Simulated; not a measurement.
# La: the effect of target pressure

La:

```xyz
1
Lattice="-2.1238 2.1238 2.1238 2.1238 -2.1238 2.1238 2.1238 2.1238 -2.1238" Properties=species:S:1:pos:R:3 pbc="T T T"
La    0.0000    0.0000    0.0000
```

This isn't the form of La at room conditions, which is double hcp.

Alike in all runs:

- Program: an electronic-structure code
- Task: relaxation of cell and atoms
- Functional: PBEsol
- Potentials or basis: all-electron LAPW, scalar-relativistic
- Basis error allowed: 0.001 eV/atom
- k mesh: 9 × 9 × 9
- Occupations: fermi-dirac, width 0.05 eV
- Spin: no spin polarisation

Each run relaxes the cell or the atoms first.

**Question.** One run gave: relaxed volume 26.82 Å³/atom. Which target pressure did it use?
A. 0 GPa
B. 5 GPa
C. 30 GPa
D. 20 GPa
E. 10 GPa

**Answer.** E.

| target pressure | relaxed volume (Å³/atom) |
| --- | --- |
| 0 GPa | 34.53 |
| 5 GPa | 29.72 |
| 10 GPa | 26.82 |
| 20 GPa | 23.49 |
| 30 GPa | 21.27 |

Caveats: the volume moved by over 15 % (some runs).

Time and hardware: 5 timed runs behind this (PBEsol cell relaxation) took 4.5 to 7.1 s of wall time each (median 5.7 s), on 2 threads of Arm Neoverse V2. The hosts were shared with other jobs. The program was a development build.
